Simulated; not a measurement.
# MnAu under changes of volume

One of the cells (16.503 Å³/atom); the others are scaled copies at fixed shape and fractional positions:

```
Au Mn
1.0
     3.20776    0.00000    0.00000
     0.00000    3.20776    0.00000
     0.00000    0.00000    3.20776
Au Mn
1 1
Cartesian
  0.0000 0.0000 0.0000
  1.6039 1.6039 1.6039
```

The cell comes from a database or a generator and needn't be the stable form of this composition.

| Property | Result |
| --- | --- |
| Program | unnamed code |
| Functional | B3LYP |
| Potentials or basis | built-in PAW |
| Cutoff | 420 eV (not typed: the program's choice for these potentials) |
| k mesh | 4 × 4 × 4 |
| Occupations | fermi-dirac, width 0.05 eV |
| Spin | collinear spin, ferromagnetic start |
| Starting moments | [0.0, 4.0] μB |

| volume (Å³/atom) | energy over the lowest point (meV/atom) | pressure (GPa) |
| --- | --- | --- |
| 15.513 | 124.27 | 20.4 |
| 15.843 | 86.45 | 16.4 |
| 16.173 | 56.50 | 12.7 |
| 16.503 | ? | ? |
| 16.834 | 17.02 | 6.6 |
| 17.164 | 6.01 | 4.1 |
| 17.494 | 0.00 | 1.8 |

Q: What does the run at 16.503 Å³/atom give?

A: Energy over the lowest point 33.61 meV/atom; pressure 9.5 GPa.

Worked out: A Birch-Murnaghan fit of order 3 (a polynomial in V^(-2/3)) to the other rows has its minimum at 17.78 Å³/atom, just outside them, with B0 = V·E''(V) = 105 GPa and B' = 5.2. It gives 33.65 meV/atom at 16.503 Å³/atom, against the run's 33.61, and -dE/dV = 9.5 GPa, against 9.5.

Energies are extrapolated to zero smearing.

Caveats: all runs use coarse meshes; the magnetic or orbital state may not be the lowest; the PAW data sets come from PBE, with cores solved anew for the run's functional, which leaves a small shift of forces and pressure; the thresholds are loose for stress.

Run times: 7 timed runs behind this (B3LYP single point; inputs of 2 atoms) took 18 to 21 s of wall time each (median 21 s), on 2 threads of Intel Xeon at 2.7 GHz. Launch command: `dft run input.yaml --threads 2 --pin off --max-ram 5632MiB --backend cpu --events-out ev --progress --plain --runs-dir out`. The hosts were shared, so the times are rough. The program was a development build.
